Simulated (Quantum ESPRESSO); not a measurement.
**LiO: single point with PBE**

LiO:

```
O Li
1.0
     2.67161    0.00000    0.00000
     0.00000    2.67161    0.00000
     0.00000    0.00000    2.13188
O Li
1 1
Direct
  0.50000 0.50000 0.50000
  0.00000 0.00000 0.00000
```

The cell comes from a database or a generator and needn't be the stable form of this composition.

- Program: Quantum ESPRESSO 7.5
- Task: single point
- Functional: PBE
- Potentials or basis: SSSP 1.3 efficiency PBE
- Cutoff: 748 eV
- Density cutoff: 5987 eV
- k mesh: 10 × 10 × 12
- Occupations: fermi-dirac, width 0.05 eV
- Spin: no spin polarisation

```yaml
Pressure: -1.7 GPa
Band_gap_on_the_k_mesh: none (metal or under the smearing width)
```

Stress tensor (GPa, compression positive):
```
 0.08  0.00  0.00
 0.00  0.08  0.00
 0.00  0.00 -5.15
```

Levels at points of the mesh, in eV from the Fermi level:
```tsv
k point	band 2	band 3	band 4	band 5	band 6	band 7
(0.00, 0.00, 0.00)	-18.36	-1.32	-1.32	1.83	8.50	14.78
(0.00, 0.00, -0.50)	-15.97	-5.39	0.24	0.24	8.58	16.63
(0.00, -0.50, 0.00)	-17.83	-4.63	-0.72	2.05	9.42	14.32
(0.00, -0.50, -0.50)	-15.28	-5.05	-2.94	0.55	12.43	12.78
(-0.50, -0.50, 0.00)	-17.04	-4.54	-4.54	2.21	11.35	14.30
(-0.50, -0.50, -0.50)	-14.73	-4.18	-1.79	-1.79	8.99	10.45
```

It took 11 s on 1 thread of Arm Neoverse V2, on a shared host, peak memory 0.08 GiB.

Caveat: an odd number of electrons without spin polarisation forces a metal; a magnetic or distorted state may lie lower.
